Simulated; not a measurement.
**CdBr2: the effect of functional**

CdBr2:

```
Cd Br
1.0
     1.97500    1.14027    6.22333
    -1.97500    1.14027    6.22333
     0.00000   -2.28053    6.22333
Cd Br
1 2
Direct
  0.00000 0.00000 0.00000
  0.75000 0.75000 0.75000
  0.25000 0.25000 0.25000
```

Alike in all runs:

| Property | Result |
| --- | --- |
| Program | unnamed code |
| Task | band structure |
| Potentials or basis | built-in PAW |
| k mesh | 5 × 5 × 5 |
| Occupations | fermi-dirac, width 0.05 eV |
| Spin | no spin polarisation |

```tsv
functional	cutoff	gap on the mesh (eV)	pressure (GPa)	largest force (eV/Å)
LDA	420 eV (not typed: the program's choice for these potentials)	2.56	-1.4	0.16
PBEsol	420 eV (not typed: the program's choice for these potentials)	?	?	?
r2SCAN	500 eV (not typed: the program's choice for these potentials)	3.53	2.1	0.13
```

Task: What does the run with functional PBEsol give?

Result: gap on the mesh 2.74 eV; pressure 0.6 GPa; largest force 0.01 eV/Å.

Caveats: the cell's inner coordinates are idealised or old, which leaves forces on the atoms; the PAW data sets come from PBE, with cores solved anew for the run's functional, which leaves a small shift of forces and pressure.

Wall time of the runs with 3 atoms in the input: PBEsol band structure, 3.4 s; LDA band structure, 4.8 s; r2SCAN band structure, 7.8 s. They ran on 2 threads of Intel Xeon Platinum 8259CL (Skylake/Cascade Lake). The times give a sense of scale, and aren't a controlled comparison. The hosts were shared, so the times are rough. The program was a development build.
